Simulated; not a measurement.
A relaxed cell of Ti2Cd against its rivals

Atoms and cell were relaxed at zero pressure (-3.6 % in volume from the start). The relaxed cell:

```xyz
3
Lattice="0.0000 2.8644 0.0000 2.8644 0.0000 0.0000 1.4322 1.4322 -6.7563" Properties=species:S:1:pos:R:3 pbc="T T T"
Ti    1.4322    1.4322   -2.3938
Ti    2.8644    2.8644   -4.3625
Cd    0.0000    0.0000    0.0000
```

Space group I4/mmm (No. 139); conventional cell a = 2.864 Å, b = 2.864 Å, c = 13.513 Å, α = 90.00°, β = 90.00°, γ = 90.00°.

Computed with plane-wave PAW DFT: PBE, 420 eV cutoff, 9×9×9 Γ-centred mesh, fermi-dirac occupations of width 0.100 eV. Spin: none; no U, no spin-orbit coupling.

Question: Where does it lie against the elements?

Answer: -0.074 eV an atom at 0 K against the elements' lowest computed crystals and the free molecules of gases, with no empirical correction.

Question: Does it lie on the convex hull?

Answer: Among the phases that we computed and relaxed alike, the lowest mixture with other formulas is 33 % Ti + 67 % TiCd (shares of atoms). The cell lies 34 meV an atom below it, so this formula doesn't split. No lower structure of the same formula is in the table beyond the error of 20 meV, so it is stable at this level.

The start was: a database entry at a slightly scaled volume.

Caveats: differences under 20 meV an atom lie within the error of meshes and cutoff; no moments were allowed, so a magnetic state may lie lower; the relaxation keeps the start's symmetry, so a distorted cell may lie lower.

Time and hardware: the run behind this (3 atoms in its input) took 25 s (wall time) on 2 threads of Arm Neoverse V2. Command: `dft run input.yaml --threads 2 --pin off --max-ram 3584MiB --backend cpu --events-out ev --progress --plain --runs-dir out`. The host was shared, and the program was a development build.
